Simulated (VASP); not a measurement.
# TiTe (P6_3/mmc) in VASP: settings compared, part 4 of 14

VASP 6.6.1. Earlier steps stand in the parts before.

## (41) Equation of state, PBEsol, 21.08 Å³/atom

The input, INCAR:

```
PREC = Accurate
ENCUT = 450
EDIFF = 1E-6
ISMEAR = 0
SIGMA = 0.5
LREAL = F
LASPH = T
NELM = 100
ALGO = Normal
ISIF = 2
LWAVE = F
LCHARG = F
GGA = PS
ADDGRID = F
```

The input, KPOINTS:

```
Automatic mesh
0
Gamma
  5 5 3
```

The input, POSCAR:

```
TiTe
1.0
    3.8800420780      0.0000000000      0.0000000000
   -1.9400210390      3.3602150073      0.0000000000
    0.0000000000      0.0000000000      6.4664001628
Te Ti
2 2
Direct
    0.6666666667      0.3333333333      0.7500000000
    0.3333333333      0.6666666667      0.2500000000
    0.0000000000      0.0000000000      0.5000000000
    0.0000000000      0.0000000000      0.0000000000
```

Command:

```
> cat potpaw_PBE.64/Te/POTCAR potpaw_PBE.64/Ti_sv/POTCAR > POTCAR
> mpirun -np 1 vasp_std > vasp.out
```

Run time: 13 s. Hardware: 1 thread of Intel Xeon 6975P-C (Granite Rapids), shared host; peak memory 0.19 GiB.

These settings aren't checked as converged: the numbers below hold their error.

Results:

```yaml
Free_energy: -26.5188 eV
Pressure: 1.3 GPa
Band_gap_on_the_k_mesh: none (metal or under the smearing width)
```

Caveat: the k mesh is coarse (spacing up to 0.37 Å⁻¹), so the values aren't converged; the PAW data sets were made with another functional, which shifts forces and pressure a little.

## (42) Equation of state, PBEsol, 19.85 Å³/atom

Edit INCAR of step 41 so:

```diff
@@ -4,3 +4,3 @@
 ISMEAR = 0
-SIGMA = 0.5
+SIGMA = 0.2
 LREAL = F
```

KPOINTS is that of step 41.

The input, POSCAR:

```
TiTe
1.0
    3.8031892657      0.0000000000      0.0000000000
   -1.9015946329      3.2936585195      0.0000000000
    0.0000000000      0.0000000000      6.3383188101
Te Ti
2 2
Direct
    0.6666666667      0.3333333333      0.7500000000
    0.3333333333      0.6666666667      0.2500000000
    0.0000000000      0.0000000000      0.5000000000
    0.0000000000      0.0000000000      0.0000000000
```

Potentials or basis: VASP PAW PBE potentials, release 64 (Te, Ti_sv).

Command:

```
> cat potpaw_PBE.64/Te/POTCAR potpaw_PBE.64/Ti_sv/POTCAR > POTCAR
> mpirun -np 1 vasp_std > vasp.out
```

Run time: 8.9 s. Hardware: 1 thread of Intel Xeon 6975P-C (Granite Rapids), shared host; peak memory 0.18 GiB.

These settings aren't checked as converged: the numbers below hold their error.

Results:

| Property | Result |
| --- | --- |
| Free energy | -26.1826 eV |
| Pressure | 7.2 GPa |
| Band gap on the k mesh | none (metal or under the smearing width) |

Caveat: the k mesh is coarse (spacing up to 0.38 Å⁻¹), so the values aren't converged; the PAW data sets were made with another functional, which shifts forces and pressure a little.

## (43) Equation of state, PBEsol, 21.08 Å³/atom

INCAR is that of step 42.

KPOINTS is that of step 42.

The input, POSCAR:

```
TiTe
1.0
    3.8800420780      0.0000000000      0.0000000000
   -1.9400210390      3.3602150073      0.0000000000
    0.0000000000      0.0000000000      6.4664001628
Te Ti
2 2
Direct
    0.6666666667      0.3333333333      0.7500000000
    0.3333333333      0.6666666667      0.2500000000
    0.0000000000      0.0000000000      0.5000000000
    0.0000000000      0.0000000000      0.0000000000
```

Command:

```
> cat potpaw_PBE.64/Te/POTCAR potpaw_PBE.64/Ti_sv/POTCAR > POTCAR
> mpirun -np 1 vasp_std > vasp.out
```

It took 9 s on 1 thread of Intel Xeon 6975P-C (Granite Rapids), shared host; peak memory 0.18 GiB.

These settings aren't checked as converged: the numbers below hold their error.

What came out:

- Free energy: -26.2981 eV
- Pressure: 0.5 GPa
- Band gap on the k mesh: none (metal or under the smearing width)

Caveat: the k mesh is coarse (spacing up to 0.37 Å⁻¹), so the values aren't converged; the PAW data sets were made with another functional, which shifts forces and pressure a little.

## (44) Equation of state, PBEsol, 19.85 Å³/atom

Edit INCAR of step 43 so:

```diff
@@ -4,3 +4,3 @@
 ISMEAR = 0
-SIGMA = 0.2
+SIGMA = 0.01
 LREAL = F
```

KPOINTS is that of step 43.

The input, POSCAR:

```
TiTe
1.0
    3.8031892657      0.0000000000      0.0000000000
   -1.9015946329      3.2936585195      0.0000000000
    0.0000000000      0.0000000000      6.3383188101
Te Ti
2 2
Direct
    0.6666666667      0.3333333333      0.7500000000
    0.3333333333      0.6666666667      0.2500000000
    0.0000000000      0.0000000000      0.5000000000
    0.0000000000      0.0000000000      0.0000000000
```

Command:

```
> cat potpaw_PBE.64/Te/POTCAR potpaw_PBE.64/Ti_sv/POTCAR > POTCAR
> mpirun -np 1 vasp_std > vasp.out
```

It took 8.9 s on 1 thread of Intel Xeon 6975P-C (Granite Rapids), shared host; peak memory 0.18 GiB.

The run converged, but some of its settings lie outside the range that counts as converged, so its numbers aren't taken as properties of the crystal.

Results:

```yaml
Free_energy: -26.1480 eV
Pressure: 7.1 GPa
Band_gap_on_the_k_mesh: none (metal or under the smearing width)
```

Caveat: the k mesh is coarse (spacing up to 0.38 Å⁻¹), so the values aren't converged; the PAW data sets were made with another functional, which shifts forces and pressure a little.

## (45) Equation of state, PBEsol, 21.08 Å³/atom

INCAR is that of step 44.

KPOINTS is that of step 44.

The input, POSCAR:

```
TiTe
1.0
    3.8800420780      0.0000000000      0.0000000000
   -1.9400210390      3.3602150073      0.0000000000
    0.0000000000      0.0000000000      6.4664001628
Te Ti
2 2
Direct
    0.6666666667      0.3333333333      0.7500000000
    0.3333333333      0.6666666667      0.2500000000
    0.0000000000      0.0000000000      0.5000000000
    0.0000000000      0.0000000000      0.0000000000
```

Potentials or basis: VASP PAW PBE potentials, release 64 (Te, Ti_sv).

Command:

```
> cat potpaw_PBE.64/Te/POTCAR potpaw_PBE.64/Ti_sv/POTCAR > POTCAR
> mpirun -np 1 vasp_std > vasp.out
```

It took 8.9 s on 1 thread of Intel Xeon 6975P-C (Granite Rapids), shared host; peak memory 0.18 GiB.

These settings aren't checked as converged: the numbers below hold their error.

What came out:

```
Free energy            : -26.2597 eV
Pressure               : 0.3 GPa
Band gap on the k mesh : none (metal or under the smearing width)
```

Caveat: the k mesh is coarse (spacing up to 0.37 Å⁻¹), so the values aren't converged; the PAW data sets were made with another functional, which shifts forces and pressure a little.

## (46) Equation of state, PBEsol, 19.85 Å³/atom

The input, INCAR:

```
PREC = Low
ENCUT = 450
EDIFF = 1E-6
ISMEAR = 0
SIGMA = 0.05
LREAL = F
LASPH = T
NELM = 100
ALGO = Normal
ISIF = 2
LWAVE = F
LCHARG = F
GGA = PS
ADDGRID = F
```

KPOINTS is that of step 45.

The input, POSCAR:

```
TiTe
1.0
    3.8031892657      0.0000000000      0.0000000000
   -1.9015946329      3.2936585195      0.0000000000
    0.0000000000      0.0000000000      6.3383188101
Te Ti
2 2
Direct
    0.6666666667      0.3333333333      0.7500000000
    0.3333333333      0.6666666667      0.2500000000
    0.0000000000      0.0000000000      0.5000000000
    0.0000000000      0.0000000000      0.0000000000
```

Command:

```
> cat potpaw_PBE.64/Te/POTCAR potpaw_PBE.64/Ti_sv/POTCAR > POTCAR
> mpirun -np 1 vasp_std > vasp.out
```

It took 5.4 s on 1 thread of Intel Xeon 6975P-C (Granite Rapids), shared host; peak memory 0.12 GiB.

The run converged, but some of its settings lie outside the range that counts as converged, so its numbers aren't taken as properties of the crystal.

What came out:

```yaml
Free_energy: -26.1526 eV
Pressure: 7.1 GPa
Band_gap_on_the_k_mesh: none (metal or under the smearing width)
```

Caveat: the k mesh is coarse (spacing up to 0.38 Å⁻¹), so the values aren't converged; the PAW data sets were made with another functional, which shifts forces and pressure a little.

## (47) Equation of state, PBEsol, 21.08 Å³/atom

INCAR is that of step 46.

KPOINTS is that of step 46.

The input, POSCAR:

```
TiTe
1.0
    3.8800420780      0.0000000000      0.0000000000
   -1.9400210390      3.3602150073      0.0000000000
    0.0000000000      0.0000000000      6.4664001628
Te Ti
2 2
Direct
    0.6666666667      0.3333333333      0.7500000000
    0.3333333333      0.6666666667      0.2500000000
    0.0000000000      0.0000000000      0.5000000000
    0.0000000000      0.0000000000      0.0000000000
```

Command:

```
> cat potpaw_PBE.64/Te/POTCAR potpaw_PBE.64/Ti_sv/POTCAR > POTCAR
> mpirun -np 1 vasp_std > vasp.out
```

Wall time 5.8 s (1 thread of Intel Xeon 6975P-C (Granite Rapids), shared host); peak memory 0.12 GiB.

These settings aren't checked as converged: the numbers below hold their error.

What came out:

```
Free energy            : -26.2651 eV
Pressure               : 0.3 GPa
Band gap on the k mesh : none (metal or under the smearing width)
```

Caveat: the k mesh is coarse (spacing up to 0.37 Å⁻¹), so the values aren't converged; the PAW data sets were made with another functional, which shifts forces and pressure a little.

## (48) Equation of state, PBEsol, 19.85 Å³/atom

Edit INCAR of step 47 so:

```diff
@@ -1,2 +1,2 @@
-PREC = Low
+PREC = Normal
 ENCUT = 450
```

KPOINTS is that of step 47.

The input, POSCAR:

```
TiTe
1.0
    3.8031892657      0.0000000000      0.0000000000
   -1.9015946329      3.2936585195      0.0000000000
    0.0000000000      0.0000000000      6.3383188101
Te Ti
2 2
Direct
    0.6666666667      0.3333333333      0.7500000000
    0.3333333333      0.6666666667      0.2500000000
    0.0000000000      0.0000000000      0.5000000000
    0.0000000000      0.0000000000      0.0000000000
```

Potentials or basis: VASP PAW PBE potentials, release 64 (Te, Ti_sv).

Command:

```
> cat potpaw_PBE.64/Te/POTCAR potpaw_PBE.64/Ti_sv/POTCAR > POTCAR
> mpirun -np 1 vasp_std > vasp.out
```

Wall time 5.7 s (1 thread of Intel Xeon 6975P-C (Granite Rapids), shared host); peak memory 0.14 GiB.

These settings aren't checked as converged: the numbers below hold their error.

Results:

| Property | Result |
| --- | --- |
| Free energy | -26.1498 eV |
| Pressure | 7.1 GPa |
| Band gap on the k mesh | none (metal or under the smearing width) |

Caveat: the k mesh is coarse (spacing up to 0.38 Å⁻¹), so the values aren't converged; the PAW data sets were made with another functional, which shifts forces and pressure a little.

## (49) Equation of state, PBEsol, 21.08 Å³/atom

INCAR is that of step 48.

KPOINTS is that of step 48.

The input, POSCAR:

```
TiTe
1.0
    3.8800420780      0.0000000000      0.0000000000
   -1.9400210390      3.3602150073      0.0000000000
    0.0000000000      0.0000000000      6.4664001628
Te Ti
2 2
Direct
    0.6666666667      0.3333333333      0.7500000000
    0.3333333333      0.6666666667      0.2500000000
    0.0000000000      0.0000000000      0.5000000000
    0.0000000000      0.0000000000      0.0000000000
```

Command:

```
> cat potpaw_PBE.64/Te/POTCAR potpaw_PBE.64/Ti_sv/POTCAR > POTCAR
> mpirun -np 1 vasp_std > vasp.out
```

Run time: 5.9 s. Hardware: 1 thread of Intel Xeon 6975P-C (Granite Rapids), shared host; peak memory 0.14 GiB.

The run converged, but some of its settings lie outside the range that counts as converged, so its numbers aren't taken as properties of the crystal.

Results:

| Item | Value |
| --- | --- |
| Free energy | -26.2616 eV |
| Pressure | 0.3 GPa |
| Band gap on the k mesh | none (metal or under the smearing width) |

Caveat: the k mesh is coarse (spacing up to 0.37 Å⁻¹), so the values aren't converged; the PAW data sets were made with another functional, which shifts forces and pressure a little.

## (50) Equation of state, PBEsol, 19.85 Å³/atom

Edit INCAR of step 49 so:

```diff
@@ -1,2 +1,2 @@
-PREC = Normal
+PREC = Accurate
 ENCUT = 450
@@ -5,3 +5,3 @@
 SIGMA = 0.05
-LREAL = F
+LREAL = Auto
 LASPH = T
```

KPOINTS is that of step 49.

The input, POSCAR:

```
TiTe
1.0
    3.8031892657      0.0000000000      0.0000000000
   -1.9015946329      3.2936585195      0.0000000000
    0.0000000000      0.0000000000      6.3383188101
Te Ti
2 2
Direct
    0.6666666667      0.3333333333      0.7500000000
    0.3333333333      0.6666666667      0.2500000000
    0.0000000000      0.0000000000      0.5000000000
    0.0000000000      0.0000000000      0.0000000000
```

Command:

```
> cat potpaw_PBE.64/Te/POTCAR potpaw_PBE.64/Ti_sv/POTCAR > POTCAR
> mpirun -np 1 vasp_std > vasp.out
```

It took 12 s on 1 thread of Intel Xeon 6975P-C (Granite Rapids), shared host; peak memory 0.18 GiB.

The run converged, but some of its settings lie outside the range that counts as converged, so its numbers aren't taken as properties of the crystal.

Results:

```yaml
Free_energy: -26.1502 eV
Pressure: 7.1 GPa
Band_gap_on_the_k_mesh: none (metal or under the smearing width)
```

Caveat: the k mesh is coarse (spacing up to 0.38 Å⁻¹), so the values aren't converged; the PAW data sets were made with another functional, which shifts forces and pressure a little.

## (51) Equation of state, PBEsol, 21.08 Å³/atom

INCAR is that of step 50.

KPOINTS is that of step 50.

The input, POSCAR:

```
TiTe
1.0
    3.8800420780      0.0000000000      0.0000000000
   -1.9400210390      3.3602150073      0.0000000000
    0.0000000000      0.0000000000      6.4664001628
Te Ti
2 2
Direct
    0.6666666667      0.3333333333      0.7500000000
    0.3333333333      0.6666666667      0.2500000000
    0.0000000000      0.0000000000      0.5000000000
    0.0000000000      0.0000000000      0.0000000000
```

Potentials or basis: VASP PAW PBE potentials, release 64 (Te, Ti_sv).

Command:

```
> cat potpaw_PBE.64/Te/POTCAR potpaw_PBE.64/Ti_sv/POTCAR > POTCAR
> mpirun -np 1 vasp_std > vasp.out
```

Wall time 12 s (1 thread of Intel Xeon 6975P-C (Granite Rapids), shared host); peak memory 0.19 GiB.

These settings aren't checked as converged: the numbers below hold their error.

Results:

```
Free energy            : -26.2625 eV
Pressure               : 0.4 GPa
Band gap on the k mesh : none (metal or under the smearing width)
```

Caveat: the k mesh is coarse (spacing up to 0.37 Å⁻¹), so the values aren't converged; the PAW data sets were made with another functional, which shifts forces and pressure a little.

## (52) Equation of state, PBEsol, 19.85 Å³/atom

Edit INCAR of step 51 so:

```diff
@@ -2,6 +2,6 @@
 ENCUT = 450
-EDIFF = 1E-6
+EDIFF = 0.01
 ISMEAR = 0
 SIGMA = 0.05
-LREAL = Auto
+LREAL = F
 LASPH = T
```

KPOINTS is that of step 51.

The input, POSCAR:

```
TiTe
1.0
    3.8031892657      0.0000000000      0.0000000000
   -1.9015946329      3.2936585195      0.0000000000
    0.0000000000      0.0000000000      6.3383188101
Te Ti
2 2
Direct
    0.6666666667      0.3333333333      0.7500000000
    0.3333333333      0.6666666667      0.2500000000
    0.0000000000      0.0000000000      0.5000000000
    0.0000000000      0.0000000000      0.0000000000
```

Command:

```
> cat potpaw_PBE.64/Te/POTCAR potpaw_PBE.64/Ti_sv/POTCAR > POTCAR
> mpirun -np 1 vasp_std > vasp.out
```

Run time: 6 s. Hardware: 1 thread of Intel Xeon 6975P-C (Granite Rapids), shared host; peak memory 0.18 GiB.

These settings aren't checked as converged: the numbers below hold their error.

Results:

* Free energy: -26.1492 eV
* Pressure: 6.2 GPa
* Band gap on the k mesh: none (metal or under the smearing width)

Caveat: the k mesh is coarse (spacing up to 0.38 Å⁻¹), so the values aren't converged; the PAW data sets were made with another functional, which shifts forces and pressure a little.

## (53) Equation of state, PBEsol, 21.08 Å³/atom

INCAR is that of step 52.

KPOINTS is that of step 52.

The input, POSCAR:

```
TiTe
1.0
    3.8800420780      0.0000000000      0.0000000000
   -1.9400210390      3.3602150073      0.0000000000
    0.0000000000      0.0000000000      6.4664001628
Te Ti
2 2
Direct
    0.6666666667      0.3333333333      0.7500000000
    0.3333333333      0.6666666667      0.2500000000
    0.0000000000      0.0000000000      0.5000000000
    0.0000000000      0.0000000000      0.0000000000
```

Command:

```
> cat potpaw_PBE.64/Te/POTCAR potpaw_PBE.64/Ti_sv/POTCAR > POTCAR
> mpirun -np 1 vasp_std > vasp.out
```

It took 6 s on 1 thread of Intel Xeon 6975P-C (Granite Rapids), shared host; peak memory 0.19 GiB.

These settings aren't checked as converged: the numbers below hold their error.

What came out:

| Quantity | Value |
| --- | --- |
| Free energy | -26.2610 eV |
| Pressure | -0.2 GPa |
| Band gap on the k mesh | none (metal or under the smearing width) |

Caveat: the k mesh is coarse (spacing up to 0.37 Å⁻¹), so the values aren't converged; the PAW data sets were made with another functional, which shifts forces and pressure a little.

## (54) Equation of state, PBEsol, 19.85 Å³/atom

Edit INCAR of step 53 so:

```diff
@@ -2,3 +2,3 @@
 ENCUT = 450
-EDIFF = 0.01
+EDIFF = 0.001
 ISMEAR = 0
```

KPOINTS is that of step 53.

The input, POSCAR:

```
TiTe
1.0
    3.8031892657      0.0000000000      0.0000000000
   -1.9015946329      3.2936585195      0.0000000000
    0.0000000000      0.0000000000      6.3383188101
Te Ti
2 2
Direct
    0.6666666667      0.3333333333      0.7500000000
    0.3333333333      0.6666666667      0.2500000000
    0.0000000000      0.0000000000      0.5000000000
    0.0000000000      0.0000000000      0.0000000000
```

Potentials or basis: VASP PAW PBE potentials, release 64 (Te, Ti_sv).

Command:

```
> cat potpaw_PBE.64/Te/POTCAR potpaw_PBE.64/Ti_sv/POTCAR > POTCAR
> mpirun -np 1 vasp_std > vasp.out
```

Wall time 6.5 s (1 thread of Intel Xeon 6975P-C (Granite Rapids), shared host); peak memory 0.18 GiB.

These settings aren't checked as converged: the numbers below hold their error.

Results:

```
Free energy            : -26.1497 eV
Pressure               : 6.6 GPa
Band gap on the k mesh : none (metal or under the smearing width)
```

Caveat: the k mesh is coarse (spacing up to 0.38 Å⁻¹), so the values aren't converged; the PAW data sets were made with another functional, which shifts forces and pressure a little.

## (55) Equation of state, PBEsol, 21.08 Å³/atom

INCAR is that of step 54.

KPOINTS is that of step 54.

The input, POSCAR:

```
TiTe
1.0
    3.8800420780      0.0000000000      0.0000000000
   -1.9400210390      3.3602150073      0.0000000000
    0.0000000000      0.0000000000      6.4664001628
Te Ti
2 2
Direct
    0.6666666667      0.3333333333      0.7500000000
    0.3333333333      0.6666666667      0.2500000000
    0.0000000000      0.0000000000      0.5000000000
    0.0000000000      0.0000000000      0.0000000000
```

Command:

```
> cat potpaw_PBE.64/Te/POTCAR potpaw_PBE.64/Ti_sv/POTCAR > POTCAR
> mpirun -np 1 vasp_std > vasp.out
```

Wall time 6.6 s (1 thread of Intel Xeon 6975P-C (Granite Rapids), shared host); peak memory 0.18 GiB.

The run converged, but some of its settings lie outside the range that counts as converged, so its numbers aren't taken as properties of the crystal.

Results:

- Free energy: -26.2615 eV
- Pressure: -0.2 GPa
- Band gap on the k mesh: none (metal or under the smearing width)

Caveat: the k mesh is coarse (spacing up to 0.37 Å⁻¹), so the values aren't converged; the PAW data sets were made with another functional, which shifts forces and pressure a little.

## (56) Equation of state, PBEsol, 19.85 Å³/atom

Edit INCAR of step 55 so:

```diff
@@ -2,3 +2,3 @@
 ENCUT = 450
-EDIFF = 0.001
+EDIFF = 1E-4
 ISMEAR = 0
```

KPOINTS is that of step 55.

The input, POSCAR:

```
TiTe
1.0
    3.8031892657      0.0000000000      0.0000000000
   -1.9015946329      3.2936585195      0.0000000000
    0.0000000000      0.0000000000      6.3383188101
Te Ti
2 2
Direct
    0.6666666667      0.3333333333      0.7500000000
    0.3333333333      0.6666666667      0.2500000000
    0.0000000000      0.0000000000      0.5000000000
    0.0000000000      0.0000000000      0.0000000000
```

Command:

```
> cat potpaw_PBE.64/Te/POTCAR potpaw_PBE.64/Ti_sv/POTCAR > POTCAR
> mpirun -np 1 vasp_std > vasp.out
```

It took 7.4 s on 1 thread of Intel Xeon 6975P-C (Granite Rapids), shared host; peak memory 0.18 GiB.

These settings aren't checked as converged: the numbers below hold their error.

What came out:

| Item | Value |
| --- | --- |
| Free energy | -26.1497 eV |
| Pressure | 7.0 GPa |
| Band gap on the k mesh | none (metal or under the smearing width) |

Caveat: the k mesh is coarse (spacing up to 0.38 Å⁻¹), so the values aren't converged; the PAW data sets were made with another functional, which shifts forces and pressure a little.

## (57) Equation of state, PBEsol, 21.08 Å³/atom

INCAR is that of step 56.

KPOINTS is that of step 56.

The input, POSCAR:

```
TiTe
1.0
    3.8800420780      0.0000000000      0.0000000000
   -1.9400210390      3.3602150073      0.0000000000
    0.0000000000      0.0000000000      6.4664001628
Te Ti
2 2
Direct
    0.6666666667      0.3333333333      0.7500000000
    0.3333333333      0.6666666667      0.2500000000
    0.0000000000      0.0000000000      0.5000000000
    0.0000000000      0.0000000000      0.0000000000
```

Potentials or basis: VASP PAW PBE potentials, release 64 (Te, Ti_sv).

Command:

```
> cat potpaw_PBE.64/Te/POTCAR potpaw_PBE.64/Ti_sv/POTCAR > POTCAR
> mpirun -np 1 vasp_std > vasp.out
```

Run time: 7.4 s. Hardware: 1 thread of Intel Xeon 6975P-C (Granite Rapids), shared host; peak memory 0.18 GiB.

These settings aren't checked as converged: the numbers below hold their error.

Results:

```
Free energy            : -26.2615 eV
Pressure               : 0.3 GPa
Band gap on the k mesh : none (metal or under the smearing width)
```

Caveat: the k mesh is coarse (spacing up to 0.37 Å⁻¹), so the values aren't converged; the PAW data sets were made with another functional, which shifts forces and pressure a little.

(Continued in part 5 of 14.)
